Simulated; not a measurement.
Computed with DFT PBE, scalar-relativistic, plane waves, PAW. All cells share a 420 eV cutoff and Γ-centred k meshes spaced about 0.3 Å⁻¹ or finer (0.25 for metals, 2π included). No spin polarisation.

A is a structure of Na2Te on record, a cell as deposited in COD. B is the lowest cell that a search over 36 trial structures found without seeing A, relaxed at this level.

A.

```
Na Te
1.0
     0.00000    3.65700    3.65700
     3.65700    0.00000    3.65700
     3.65700    3.65700    0.00000
Na Te
2 1
Direct
  0.25000 0.25000 0.25000
  0.75000 0.75000 0.75000
  0.00000 0.00000 0.00000
```

B.

```
Na Te
1.0
     0.00000    3.66575    3.66575
     3.66575    0.00000    3.66575
     3.66575    3.66575    0.00000
Na Te
2 1
Direct
  0.75000 0.75000 0.75000
  0.25000 0.25000 0.25000
  0.00000 0.00000 0.00000
```

Problem. Did the search find A's structure, and how do the energies compare once A is relaxed?

Solution. A relaxes into the same structure; its volume changes by 0.7 % to 32.84 Å³/atom. The two are level, and the search found it.

Spin–orbit coupling, which can matter for Te, is left out. Some types were kept out of the candidates beforehand, so the set may lack a known form.

Run times: 3 of the runs behind this (PBE cell relaxation; inputs of 3 to 6 atoms) took 8.2 to 46 s of wall time each, on one thread of Arm Neoverse V1. Launch command: `dft run input.yaml --threads 1 --pin off --max-ram 2560MiB --backend cpu --events-out ev --progress --plain --runs-dir out`. The hosts were shared, and the program was a development build.
